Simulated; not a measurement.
**Structures of YTe: which is lowest?**

Plane-wave DFT with scalar-relativistic PAW potentials, cutoff 420 eV, Γ-centred meshes chosen by cell and gap, Gaussian smearing with energies taken to zero width. Every cell was relaxed (cell and atoms) in a run of its own, within the symmetry of its start. Functional: PBEsol.

Relaxed structures (starts from databases or built by putting these elements on another compound's sites):
A. Fm-3m, 2 atoms in the computed cell, a = 6.080 Å; sites (symmetry × multiplicity) Y m-3m × 4, Te m-3m × 4; start: database
B. P-6m2, 2 atoms in the computed cell, a = 4.048 Å, c = 3.997 Å; sites (symmetry × multiplicity) Y -6m2 × 1, Te -6m2 × 1; start: database

**Question.** Rank them by energy. Could pressure change the order?

**Answer.**
```csv
structure,group,E − E(lowest) (meV/atom),V (Å³/atom),gap on mesh (eV)
A,Fm-3m,0.0,28.09,0.00
B,P-6m2,4.4,28.36,0.00
```

A and B are level within the 5 meV/atom that separate runs leave open. The two lowest differ in volume by under 3 %, too little for a first-order estimate of what pressure does to that pair (other pairs aren't weighed here). Other structures may lie lower than all of these, and vibrations aren't counted.

Spin-orbit coupling is left out, which matters for the bands of heavy elements. Magnetic cells started from one order each; another order can shift an energy by tens of meV per atom.

Run times: of two timed runs behind this (PBEsol cell relaxation; inputs of 2 atoms), the shorter took 15 s of wall time and the longer 2.5 min, on one thread of Arm Neoverse V2 (where recorded). Some hosts were shared, and the program was a development build.
